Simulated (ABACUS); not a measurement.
## Ti2O under changes of volume

One of the cells (11.596 Å³/atom); the others are scaled copies at fixed shape and fractional positions:

```
Ti O
1.0
     2.91940    0.00000    0.00000
    -1.45970    2.52827    0.00000
     0.00000    0.00000    4.71300
Ti O
2 1
Direct
  0.33333 0.66667 0.72126
  0.66667 0.33333 0.27874
  0.00000 0.00000 0.00000
```

```yaml
Program: ABACUS 3.10.1
Functional: PBE
Potentials_or_basis: PseudoDojo NC SR 0.4.1 PBE standard
Cutoff: 1361 eV
Density_cutoff: 5442 eV
Basis: TZDP LCAO (the cutoffs set its grid)
k_mesh: 10 × 10 × 6
Occupations: fermi-dirac, width 0.05 eV
Spin: no spin polarisation
```

```csv
volume (Å³/atom),energy over the lowest point (meV/atom),pressure (GPa),largest force (eV/Å)
10.900,110.04,28.1,1.149
11.132,73.69,22.2,1.142
11.364,45.48,16.8,1.132
11.596,?,?,?
11.828,10.58,7.6,1.103
12.059,2.55,3.6,1.085
12.291,0.00,0.0,1.066
```

Problem. What does the run at 11.596 Å³/atom give?

Solution. Energy over the lowest point 24.66 meV/atom; pressure 12.0 GPa; largest force 1.119 eV/Å.

Worked out: A Birch-Murnaghan fit of order 3 (a polynomial in V^(-2/3)) to the other rows has its minimum at 12.29 Å³/atom with B0 = V·E''(V) = 183 GPa and B' = 4.1 at fixed shape and positions, which overstates the stiffness. It gives 24.68 meV/atom at 11.596 Å³/atom, against the run's 24.66, and -dE/dV = 12.0 GPa, against 12.0.

Energies are extrapolated to zero smearing.

Caveats: the atomic orbitals were generated for these runs and aren't a published set; the basis of atomic orbitals isn't converged, which shifts pressures, moduli and gaps; forces of over 1 eV/Å show positions far from the minimum, so gaps and moduli don't describe the material at rest.

Run times: 7 timed runs behind this (PBE equation of state; inputs of 3 atoms) took 15 to 17 s of wall time each (median 15 s), on 4 MPI ranks of AMD EPYC 7B13 (Zen 3). Launch command: `OMP_NUM_THREADS=1 mpirun -np 4 abacus > log`. The hosts were shared with other jobs, which can slow a run.
